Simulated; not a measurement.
**Al2O3 (P-6m2), one atom moved along a line**

Computed with DFT LDA, scalar-relativistic, plane waves, PAW. The runs took a 420 eV cutoff, a Γ-centred 12×12×4 mesh and Gaussian smearing (0.05 eV). No spin polarisation. Energies are free energies at this smearing, counted from the undisturbed cell; pressure is positive in compression.

Zero of the scan (relaxed at this level; this form isn't the usual structure):

```xyz
5
Lattice="2.8381 0.0000 0.0000 -1.4191 2.4579 0.0000 0.0000 0.0000 9.3399" Properties=species:S:1:pos:R:3 pbc="T T T"
Al    1.4191    2.4579    1.3726
Al    1.4191    2.4579    7.9673
O     0.0000    1.6386    2.0401
O     1.4191    0.8193    0.0000
O     0.0000    1.6386    7.2999
```

The cell holds layers and no dispersion correction was added, so their binding is poorly described.

Atom 1 (Al) is moved by x along the Cartesian unit vector (0.000, -0.767, -0.642); the cell and all other atoms stay fixed.

```csv
x (Å),ΔE (meV/cell)
-0.3000,1425.6
-0.2250,714.4
-0.1500,285.3
-0.0750,64.7
0.0000,0.0
0.0750,55.1
0.1500,207.0
0.2250,444.9
0.2625,595.7
0.3000,768.9
```

(1) Predict the pressure (GPa) at each point.

Results:

(1)
| x (Å) | pressure (GPa) |
| --- | --- |
| -0.3000 | 8.4 |
| -0.2250 | 4.6 |
| -0.1500 | 2.2 |
| -0.0750 | 0.7 |
| 0.0000 | 0.0 |
| 0.0750 | -0.2 |
| 0.1500 | 0.2 |
| 0.2250 | 1.0 |
| 0.2625 | 1.5 |
| 0.3000 | 2.2 |

Cost: 10 runs of about 2.6 core-minutes in all, on Intel Xeon Platinum 8259CL (Skylake/Cascade Lake) (shared hosts).